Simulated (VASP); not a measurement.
# ZnGeP2 (I-42d) in VASP: notebook

Runs on ZnGeP2. Level: PBEsol. Tasks: relaxation of cell and atoms.

All numbers are computed with VASP 6.6.1; they aren't measurements. Logs are shortened: lines on timing, memory, paths and dates and some standing lists are left out, and cuts for length are marked.

## (1) The crystal as given

Symmetry: I-42d, No. 122, tetragonal system. Conventional cell: a = 5.460 Å, b = 5.460 Å, c = 10.760 Å, α = 90.00°, β = 90.00°, γ = 90.00°. Zn (site symmetry -4) has 4 P at 2.40 Å as nearest neighbours. Ge (site symmetry -4) has 4 P at 2.31 Å as nearest neighbours. P (site symmetry 2) has 2 Ge at 2.31 Å and 2 Zn at 2.40 Å as nearest neighbours.

## (2) Relaxation of cell and atoms, PBEsol

INCAR reads:

```
PREC = Accurate ; ENCUT = 600
EDIFF = 1E-6 ; ISMEAR = 0
SIGMA = 0.03 ; LREAL = False
LASPH = True ; NELM = 80
ALGO = Normal ; ISIF = 3
LWAVE = False ; LCHARG = False
GGA = PS ; IBRION = 2
NSW = 90 ; EDIFFG = -0.01
KPAR = 2
```

KPOINTS reads:

```
regular mesh
0
Gamma
  8 8 8
```

POSCAR reads:

```
ZnGeP2
1.0
   -2.7300000000      2.7300000000      5.3800000000
    2.7300000000     -2.7300000000      5.3800000000
    2.7300000000      2.7300000000     -5.3800000000
Zn Ge P
2 2 4
Direct
    0.0000000000      0.0000000000      0.0000000000
    0.7500000000      0.2500000000      0.5000000000
    0.5000000000      0.5000000000      0.0000000000
    0.2500000000      0.7500000000      0.5000000000
    0.3750000000      0.3890000000      0.5140000000
    0.6110000000      0.1250000000      0.9860000000
    0.8750000000      0.8610000000      0.4860000000
    0.1390000000      0.6250000000      0.0140000000
```

Potentials or basis: VASP PAW PBE potentials, release 64 (Zn, Ge_d, P).

The run is started by

```console
cat potpaw_PBE.64/Zn/POTCAR potpaw_PBE.64/Ge_d/POTCAR potpaw_PBE.64/P/POTCAR > POTCAR
mpirun -np 2 vasp_std > vasp.out
```

OUTCAR:

```text
PREC = Accurate
   ENCUT = 600
   EDIFF = 1E-6
   ISMEAR = 0
   LREAL = False
   LASPH = True
   NELM = 80
   ISIF = 3
   GGA = PS
   IBRION = 2
   NSW = 90
   EDIFFG = -0.01

 ion  position               nearest neighbor table
   1  0.000  0.000  0.000-   7 2.40   6 2.40   8 2.40   5 2.40
   2  0.750  0.250  0.500-   6 2.40   5 2.40   7 2.40   8 2.40
   3  0.500  0.500  0.000-   5 2.31   6 2.31   7 2.31   8 2.31
   4  0.250  0.750  0.500-   5 2.31   6 2.31   7 2.31   8 2.31
   5  0.375  0.389  0.514-   3 2.31   4 2.31   2 2.40   1 2.40
   6  0.611  0.125  0.986-   3 2.31   4 2.31   2 2.40   1 2.40
   7  0.875  0.861  0.486-   3 2.31   4 2.31   1 2.40   2 2.40
   8  0.139  0.625  0.014-   3 2.31   4 2.31   1 2.40   2 2.40

  LATTYP: Found a body centered tetragonal cell.
 ALAT       =     5.4600000000
 C/A-ratio  =     1.9706959707

  Lattice vectors:

 A1 = (  -2.7300000000,   2.7300000000,   5.3800000000)
 A2 = (   2.7300000000,  -2.7300000000,   5.3800000000)
 A3 = (   2.7300000000,   2.7300000000,  -5.3800000000)

Analysis of symmetry for initial positions (statically):
=====================================================================
 Subroutine PRICEL returns:
 Original cell was already a primitive cell.

 Routine SETGRP: Setting up the symmetry group for a
 body centered tetragonal supercell.

 Subroutine GETGRP returns: Found  8 space group operations
 (whereof  4 operations were pure point group operations)
 out of a pool of 16 trial point group operations.

The static configuration has the point symmetry S_4 .
 The point group associated with its full space group is D_2d.

Analysis of symmetry for dynamics (positions and initial velocities):
=====================================================================
 Subroutine PRICEL returns:
 Original cell was already a primitive cell.

 Routine SETGRP: Setting up the symmetry group for a
 body centered tetragonal supercell.

 Subroutine GETGRP returns: Found  8 space group operations
 (whereof  4 operations were pure point group operations)
 out of a pool of 16 trial point group operations.

The dynamic configuration has the point symmetry S_4 .
 The point group associated with its full space group is D_2d.

 Subroutine INISYM returns: Found  8 space group operations
 (whereof  4 operations are pure point group operations),
 and found     1 'primitive' translations

----------------------------------------------------------------------------------------

                                     Primitive cell

  volume of cell :     160.3864

  direct lattice vectors                    reciprocal lattice vectors
    -2.730000000  2.730000000  5.380000000     0.000000000  0.183150183  0.092936803
     2.730000000 -2.730000000  5.380000000     0.183150183  0.000000000  0.092936803
     2.730000000  2.730000000 -5.380000000     0.183150183  0.183150183  0.000000000

  length of vectors
     6.621948354  6.621948354  6.621948354     0.205380717  0.205380717  0.259013473

  position of ions in fractional coordinates (direct lattice)
     0.000000000  0.000000000  0.000000000
     0.750000000  0.250000000  0.500000000
     0.500000000  0.500000000  0.000000000
     0.250000000  0.750000000  0.500000000
     0.375000000  0.389000000  0.514000000
     0.611000000  0.125000000  0.986000000
     0.875000000  0.861000000  0.486000000
     0.139000000  0.625000000  0.014000000

  ion indices of the primitive-cell ions
   primitive index   ion index
                 1           1
                 2           2
                 3           3
                 4           4
                 5           5
                 6           6
                 7           7
                 8           8

----------------------------------------------------------------------------------------

 KPOINTS: regular mesh

Automatic generation of k-mesh.
 Grid dimensions read from file:
 generate k-points for:    8    8    8

 Generating k-lattice:

  Cartesian coordinates                     Fractional coordinates (reciprocal lattice)
     0.000000000  0.022893773  0.011617100     0.125000000 -0.000000000  0.000000000
     0.022893773  0.000000000  0.011617100    -0.000000000  0.125000000  0.000000000
     0.022893773  0.022893773  0.000000000     0.000000000  0.000000000  0.125000000

  Length of vectors
     0.025672590  0.025672590  0.032376684

  Shift w.r.t. Gamma in fractional coordinates (k-lattice)
     0.000000000  0.000000000  0.000000000

 Subroutine IBZKPT returns following result:
 ===========================================

 Found     59 irreducible k-points:

 Following reciprocal coordinates:
            Coordinates               Weight
  0.000000  0.000000  0.000000      1.000000
  0.125000  0.000000  0.000000      8.000000
  0.250000  0.000000  0.000000      8.000000
  0.375000  0.000000 -0.000000      8.000000
  0.500000  0.000000  0.000000      4.000000
  0.125000  0.125000  0.000000      8.000000
[... 16 lines left out ...]
  0.250000  0.125000  0.125000     16.000000
  0.375000  0.125000  0.125000      8.000000
 [... further k-points ...]
   k-points           NKPTS =     59   k-points in BZ     NKDIM =     59   number of bands    NBANDS=     43
   number of dos      NEDOS =    301   number of ions     NIONS =      8
   total plane-waves  NPLWV = 157464
   dimension x,y,z NGX =    54 NGY =   54 NGZ =   54
   dimension x,y,z NGXF=   108 NGYF=  108 NGZF=  108
   ions per type =               2   2   4
   NGX,Y,Z   is equivalent  to a cutoff of  13.56, 13.56, 13.56 a.u.
   NGXF,Y,Z  is equivalent  to a cutoff of  27.11, 27.11, 27.11 a.u.
 SYSTEM =  unknown system
   PREC   = accura    normal or accurate (medium, high low for compatibility)
   ISTART =      0    job   : 0-new  1-cont  2-samecut
   ICHARG =      2    charge: 1-file 2-atom 10-const
   ISPIN  =      1    spin polarized calculation?
   LNONCOLLINEAR =      F non collinear calculations
   LSORBIT =      F    spin-orbit coupling
   LASPH  =      T    aspherical Exc in radial PAW
   ENCUT  =  600.0 eV  44.10 Ry    6.64 a.u.  13.23 13.23 13.23*2*pi/ulx,y,z
   NELM   =     80;   NELMIN=  2; NELMDL= -5     # of ELM steps
   EDIFF  = 0.1E-05   stopping-criterion for ELM
   LREAL  =      F    real-space projection
   EDIFFG = -.1E-01   stopping-criterion for IOM
   NSW    =     90    number of steps for IOM
   IBRION =      2    ionic relax: 0-MD 1-quasi-New 2-CG
   NFREE  =      1    steps in history (QN), initial steepest desc. (CG)
   ISIF   =      3    stress and relaxation
   ISYM   =      2    0-nonsym 1-usesym 2-fastsym
   POTIM  = 0.5000    time-step for ionic-motion
   TEBEG  =    0.0;   TEEND  =   0.0 temperature during run
   PSTRESS=    0.0 pullay stress
   NELECT =      72.0000    total number of electrons
   NUPDOWN=      -1.0000    fix difference up-down
   EMIN   =  10.00;   EMAX   =-10.00  energy-range for DOS
   EFERMI =   0.00;   METHOD = LEGACY
   ISMEAR =     0;   SIGMA  =   0.03  broadening in eV -4-tet -1-fermi 0-gaus
   EFERMI_NEDOS =   21; number of points for ismear=-14 and -15
   IALGO  =     38    algorithm
   IMIX   =      4    mixing-type and parameters
     AMIX     =   0.40;   BMIX     =  1.00
     AMIX_MAG =   1.60;   BMIX_MAG =  1.00
  volume/ion in A,a.u.               =      20.05       135.29
  Fermi-wavevector in a.u.,A,eV,Ry     =   1.253516  2.368801 21.378859  1.571302
  Thomas-Fermi vector in A             =   2.387365
   LORBIT       =      0    0 simple, 1 ext, 2 COOP (PROOUT), +10 PAW based schemes
   GGA     = PS    functional components
   LHFCALC =     F    Hartree Fock is set to
   AEXX    =    0.0000 exact exchange contribution
   IVDW    =     0    specifies the selected vdW correction
   LEPSILON=     F    determine dielectric tensor
   LRPA    =     F    only Hartree local field effects (RPA)
 conjugate gradient relaxation of ions
 non-spin polarized calculation
 Gauss-broadening in eV      SIGMA  =   0.03
  energy-cutoff  :      600.00
  volume of cell :      160.39
 maximum number of plane-waves:      5378
 NGX is ok and might be reduce to    54
   NGX = 27   NGY = 27   NGZ = 27

--------------------------------------- Ionic step        1  -------------------------------------------

 number of electron      72.0000006 magnetization

 Free energy of the ion-electron system (eV)
  ---------------------------------------------------
  ext. energy  EPLUGINS =         0.00000000
  ---------------------------------------------------
  free energy    TOTEN  =       -37.66093606 eV

  energy without entropy =      -37.66093606  energy(sigma->0) =      -37.66093606

------------------------ aborting loop because EDIFF is reached ----------------------------------------

  FORCE on cell =-STRESS in cart. coord.  units (eV):
  Direction    XX          YY          ZZ          XY          YZ          ZX
  --------------------------------------------------------------------------------------
  -------------------------------------------------------------------------------------
  Total       -0.6748272     -0.6748272     -1.0911248      0.0000000      0.0000000      0.0000000
  in kB       -6.7411753     -6.7411753    -10.8997727      0.0000000      0.0000000      0.0000000
  external PRESSURE =      -8.1273745 kB  Pullay stress =       0.0000000 kB
[... 107 lines left out ...]
  FREE ENERGIE OF THE ION-ELECTRON SYSTEM (eV)
  ---------------------------------------------------
  free  energy   TOTEN  =       -37.7550144892 eV

  energy  without entropy=      -37.7550144892  energy(sigma->0) =      -37.75501449

 E-fermi :   4.5360     XC(G=0): -10.0766

 val. band max:        4.3676730434   @ k =   0.0000   0.0000   0.0000
 cond. band min:       5.4810508046   @ k =   0.5000   0.5000   0.5000
 fundamental gap:      1.1133777613
 Fermi energy:         4.5359630539

 k-point     1 :       0.0000    0.0000    0.0000
  band No.  band energies     occupation
      1     -20.4524      2.00000
      2     -20.4514      2.00000
      3     -20.4514      2.00000
      4     -20.4461      2.00000
      5     -20.4406      2.00000
      6     -20.4406      2.00000
[... 1093 lines left out ...]
     42       8.3362      0.00000
     43       8.4031      0.00000

 [... further k-points ...]

[... ionic steps 4 to 7 ...]

--------------------------------------- Ionic step        8  -------------------------------------------

 number of electron      72.0000023 magnetization

------------------------ aborting loop because EDIFF is reached ----------------------------------------
[... 79 lines left out ...]
--------------------------------------- Ionic step       10  -------------------------------------------

 number of electron      72.0000023 magnetization

 Free energy of the ion-electron system (eV)
  ---------------------------------------------------
  ext. energy  EPLUGINS =         0.00000000
  ---------------------------------------------------
  free energy    TOTEN  =       -37.75994911 eV

  energy without entropy =      -37.75994911  energy(sigma->0) =      -37.75994911

 E-fermi :   4.5953     XC(G=0): -10.0977

 val. band max:        4.3981552870   @ k =   0.0000   0.0000   0.0000
 cond. band min:       5.5334764908   @ k =   0.5000   0.5000   0.5000
 fundamental gap:      1.1353212038
 Fermi energy:         4.5953009285

 k-point     1 :       0.0000    0.0000    0.0000
  band No.  band energies     occupation
      1     -20.4133      2.00000
      2     -20.4118      2.00000
      3     -20.4118      2.00000
      4     -20.4070      2.00000
      5     -20.4008      2.00000
      6     -20.4008      2.00000
[... 1130 lines left out ...]
  FREE ENERGIE OF THE ION-ELECTRON SYSTEM (eV)
  ---------------------------------------------------
  free  energy   TOTEN  =       -37.7599491082 eV

  energy  without entropy=      -37.7599491082  energy(sigma->0) =      -37.75994911

 reached required accuracy - stopping structural energy minimisation
```

It took 30 min on 2 MPI ranks of Intel Xeon Platinum 8375C at 2.90GHz (Ice Lake), shared host; peak memory 0.72 GiB.

Results:

* Free energy: -37.7599 eV
* Relaxed volume: 19.71 Å³/atom
* Relaxed cell: a = 6.588 Å, b = 6.588 Å, c = 6.588 Å, α = 131.35°, β = 131.35°, γ = 71.25°
* Space group after relaxing (to 0.05 Å): I-42d (No. 122)
* Energy gained by relaxing: 12.4 meV/atom
* Ionic steps: 10
* Pressure after relaxing: 0.0 GPa
* Largest force after relaxing: 0.003 eV/Å
* Band gap on the k mesh: 1.14 eV, indirect (least direct gap 1.25 eV)

Forces in eV/Å, atoms in the order of the input:
```
Zn   0.000  0.000  0.000
Zn   0.000  0.000  0.000
Ge   0.000  0.000  0.000
Ge   0.000  0.000  0.000
P   -0.003  0.000  0.000
P    0.000  0.003  0.000
P    0.003  0.000  0.000
P    0.000 -0.003  0.000
```

Step by step:
| step | energy change (eV) | largest force (eV/Å) | pressure (GPa) | volume (Å³) |
| --- | --- | --- | --- | --- |
| 1 | 0.0000 | 0.7029 | -0.81 | 160.39 |
| 2 | -0.0776 | 0.3488 | 0.00 | 158.04 |
| 3 | -0.0941 | 0.0555 | 0.78 | 156.22 |
| 4 | -0.0943 | 0.0806 | 0.75 | 156.37 |
| 5 | -0.0974 | 0.0396 | -0.36 | 158.46 |
| 6 | -0.0985 | 0.0003 | -0.04 | 157.75 |
| 7 | -0.0985 | 0.0018 | 0.02 | 157.72 |
| 8 | -0.0988 | 0.0059 | -0.01 | 157.72 |
| 9 | -0.0990 | 0.0110 | 0.00 | 157.72 |
| 10 | -0.0990 | 0.0034 | 0.01 | 157.71 |

Final structure:
```yaml
crystal:
  lattice:
    - [-2.71351, 2.71351, 5.35483]
    - [2.71351, -2.71351, 5.35483]
    - [2.71351, 2.71351, -5.35483]
  atoms:
    - { symbol: Zn, position: [0.00000, 0.00000, 0.00000] }
    - { symbol: Zn, position: [0.75000, 0.25000, 0.50000] }
    - { symbol: Ge, position: [0.50000, 0.50000, 0.00000] }
    - { symbol: Ge, position: [0.25000, 0.75000, 0.50000] }
    - { symbol: P, position: [0.37500, 0.37720, 0.50220] }
    - { symbol: P, position: [0.62280, 0.12500, 0.99780] }
    - { symbol: P, position: [0.87500, 0.87280, 0.49780] }
    - { symbol: P, position: [0.12720, 0.62500, 0.00220] }
```

Caveat: the PAW data sets were made with another functional, which shifts forces and pressure a little. A k mesh can miss the band edges.

(Part 1 of 2 ends here.)
